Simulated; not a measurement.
# 2 structures of NaHF2: a ranking of polymorphs by energy

Computed with an electronic-structure code, Python API.

The cells in order, each with its output:

```python
import csv
import warnings

import dft as az
import numpy as np
import spglib
```

```python
def compute(name, crystal):
    calc = crystal.calculation()
    calc = calc.scf(tolerance=1e-10)
    calc = calc.functional('PBEsol')
    calc = calc.basis(460)
    calc = calc.kpoints(spacing=0.3)
    calc = calc.occupations('fixed')
    calc = calc.stress().band_table()
    return calc.run(threads=1, pin='off')


def volume_per_atom(outcome):
    return abs(np.linalg.det(outcome.lattice.cell_ang)) / len(outcome.lattice.sites)
```

```python
def space_group(outcome):
    sites = outcome.report['lattice']['sites']
    kinds = sorted({site['symbol'] for site in sites})
    cell = (outcome.lattice.cell_ang, [site['position_frac'] for site in sites], [kinds.index(site['symbol']) for site in sites])
    return spglib.get_spacegroup(cell, symprec=0.01)
```

```python
def pressure_gpa(outcome):
    return float(np.trace(outcome.report['stress_gpa']) / 3)
```

```python
warnings.simplefilter('ignore', az.DeckWarning)
```

```python
phases = {}
c2 = (
    az.Lattice.from_parameters(3.822406, 3.822406, 3.24422, alpha=96.05859, beta=96.05859, gamma=96.94848)
    .atom('Na', (0.262752, 0.737248, 0.5))
    .atom('H', (0.901683, 0.098317, 0.0))
    .atom('F', (0.123141, 0.283474, 0.89062))
    .atom('F', (0.716526, 0.876859, 0.10938))
)
phases['C2'] = c2
r_3m = (
    az.Lattice.from_parameters(3.474, 3.474, 13.75, alpha=90, beta=90, gamma=120)
    .space_group(166)
    .atom('Na', (0.0, 0.0, 0.0))
    .atom('H', (2 / 3, 1 / 3, 5 / 6))
    .atom('F', (2 / 3, 1 / 3, 0.750933))
    .primitive()
)
phases['R-3m'] = r_3m
```

```python
done = {}
for name, crystal in phases.items():
    done[name] = compute(name, crystal)
    print(f'{name}: {done[name].report["free_energy_ev"]:.4f} eV, {len(done[name].lattice.sites)} atoms')
```

    C2: -3095.6465 eV, 4 atoms
    R-3m: -3095.9152 eV, 4 atoms

```python
energy = {name: o.report['free_energy_ev'] / len(o.lattice.sites) for name, o in done.items()}
lowest = min(energy.values())
rows = [(name, len(o.lattice.sites), 1000 * (energy[name] - lowest), volume_per_atom(o), space_group(o), pressure_gpa(o)) for name, o in done.items()]
rows.sort(key=lambda row: row[2])
with open('polymorphs.csv', 'w', newline='') as handle:
    writer = csv.writer(handle)
    writer.writerow(['phase', 'atoms', 'dE (meV/atom)', 'V (A^3/atom)', 'space group', 'P (GPa)'])
    writer.writerows([round(v, 4) if isinstance(v, float) else v for v in row] for row in rows)
print(open('polymorphs.csv').read())
```

    phase,atoms,dE (meV/atom),V (A^3/atom),space group,P (GPa)
    R-3m,4,0.0,11.976,R-3m (166),0.5098
    C2,4,67.1761,11.6131,C2 (5),-1.3224

By space group at the end of each run: R-3m (+0 meV an atom, 12.0 Å³) and C2 (+67 meV an atom, 11.6 Å³).

Absolute energies stand on the zero of these potentials, so only differences at equal settings mean something. Pressure is positive in compression. The cells come from databases of deposited and of computed structures, and not all need be stable phases. The ranking holds among these structures alone, at zero temperature; the ground state may be another structure. Differences under 10 to 15 meV an atom lie within the error of mesh and functional. Wall time of the script: 11 s on 1 thread of Arm Neoverse V1 (shared host), peak memory 0.41 GiB.
